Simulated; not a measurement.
# Relaxing Rb2NaGaF6

The calculation used an electronic-structure code, DFT PBE, scalar-relativistic, plane waves, PAW.

The start is a database structure of Rb2NaGaF6, space group Fm-3m (No. 225).

Input of the last, converged step (default PAW datasets):

```yaml
crystal:
  lattice:
    - [0.0, 4.284531, 4.284531]
    - [4.284531, 0.0, 4.284531]
    - [4.284531, 4.284531, 0.0]
  atoms:
    - { symbol: Rb, position: [0.75, 0.75, 0.75] }
    - { symbol: Rb, position: [0.25, 0.25, 0.25] }
    - { symbol: Na, position: [0.5, 0.5, 0.5] }
    - { symbol: Ga, position: [0.0, 0.0, 0.0] }
    - { symbol: F, position: [0.773772, 0.226228, 0.226228] }
    - { symbol: F, position: [0.226228, 0.226228, 0.773772] }
    - { symbol: F, position: [0.226228, 0.773772, 0.773772] }
    - { symbol: F, position: [0.226228, 0.773772, 0.226228] }
    - { symbol: F, position: [0.773772, 0.226228, 0.773772] }
    - { symbol: F, position: [0.773772, 0.773772, 0.226228] }
basis:
  ecutwfc: 420
kpoints:
  mp_grid: { grid: [6, 6, 6] }
hamiltonian:
  xc: pbe
scf:
  occupations: { method: gaussian, width: 0.02 }
output:
  forces: true
  stress: true
  eigenvalues: true
relax:
  adjacent_minimum: "off"
  f_tol: 0.01
  max_steps: 80
  cell: { stress_tol: 0.05 }
```

Launched as:

```bash
dft run input.yaml --threads 1 --pin off --max-ram 2560MiB --backend cpu --events-out ev --progress --plain --runs-dir out
```

Time: 29 s on 1 thread of Oxide Virtual Turin-like Processor (Zen 5), on a shared host, peak memory 0.53 GiB.

The program printed at the end:

```
SCF converged after 5 iterations
Free energy (F): -16665.774369 eV
Harris-Foulkes:  -16665.774369 eV  (|F-HF|=3.64e-11)
Internal energy: -16665.774369 eV  (E = F + TS)
E sigma→0 (E₀):  -16665.774369 eV
Fermi energy:    4.762117 eV
--- Per-component energies (eV) ---
  E_band       = -615.666698
  E_kinetic    = 1864.018889
  E_local      = -8458.695019  (includes V_loc(G=0)·N_el)
  E_nonlocal   = 1337.872399
  E_hartree    = 3291.107585
  E_xc         = -848.829039
  E_vxc        = -997.069153  (∫ρ·V_xc dr)
  E_paw        = -8704.381411  (= ΣΔE_a)
  E_vpaw       = -944.022269  (= ΣTr[D̂ρ^β])
  E_aug_tail   = 0.012662  (compensation charges beyond the density's cutoff)
  E_ewald      = -5146.880437
  E_smearing   =  0.000000  (= −TS)
  E_closure    = 0.000000  (closes the sum)
  Σ components = -16665.774369   (vs F -16665.774369, Δ=0.00e0)
--- Forces (eV/Å), atoms counted from 1 ---
  atom   1  Rb     0.00000000     0.00000000     0.00000000
  atom   2  Rb     0.00000000     0.00000000     0.00000000
  atom   3  Na     0.00000000     0.00000000     0.00000000
  atom   4  Ga     0.00000000     0.00000000     0.00000000
  atom   5  F      0.00016194     0.00000000     0.00000000
  atom   6  F      0.00000000     0.00000000     0.00016194
  atom   7  F     -0.00016194     0.00000000     0.00000000
  atom   8  F      0.00000000     0.00016194     0.00000000
  atom   9  F      0.00000000    -0.00016194     0.00000000
  atom  10  F      0.00000000     0.00000000    -0.00016194
  max |Σ_I F_I| component: 5.96e-18 eV/Å
--- Stress (GPa, compression-positive) ---
        0.011634       0.000000       0.000000
        0.000000       0.011634       0.000000
        0.000000       0.000000       0.011634
  P = ⅓ Tr σ = 0.0116 GPa (0.116 kbar)
--- Relaxed structure (3 steps of the walk, 3 accepted, 1 SCFs on fresh bases) ---
  F+E_penalty+E_count = -16665.77436892 eV   max|allowed force component| = 1.619e-4 eV/Å   (the final SCF, on the basis selected at the relaxed cell)
  cell:  # Å, volume = 157.5656 Å³
    - [0.000000, 4.286905, 4.286905]
    - [4.286905, 0.000000, 4.286905]
    - [4.286905, 4.286905, 0.000000]
  atoms:
    - { symbol: Rb, position: [0.750000, 0.750000, 0.750000] }
    - { symbol: Rb, position: [0.250000, 0.250000, 0.250000] }
    - { symbol: Na, position: [0.500000, 0.500000, 0.500000] }
    - { symbol: Ga, position: [0.000000, 0.000000, 0.000000] }
    - { symbol: F, position: [0.774139, 0.225861, 0.225861] }
    - { symbol: F, position: [0.225861, 0.225861, 0.774139] }
    - { symbol: F, position: [0.225861, 0.774139, 0.774139] }
    - { symbol: F, position: [0.225861, 0.774139, 0.225861] }
    - { symbol: F, position: [0.774139, 0.225861, 0.774139] }
    - { symbol: F, position: [0.774139, 0.774139, 0.225861] }
```

Absolute energies hang on the potentials; compare differences alone.

The result has space group Fm-3m (No. 225). Rb is coordinated by 12 F at 3.04 Å; Na has 6 F at 2.35 Å; Ga is coordinated by 6 F at 1.94 Å; F has 1 Ga at 1.94 Å.

Against the elements it lies at -2.808 eV/atom. Energies over the elements count from the elements' standard structures at the same level (F₂ as a molecule), with no empirical corrections.

A structure relaxed within its symmetry needn't be a true minimum.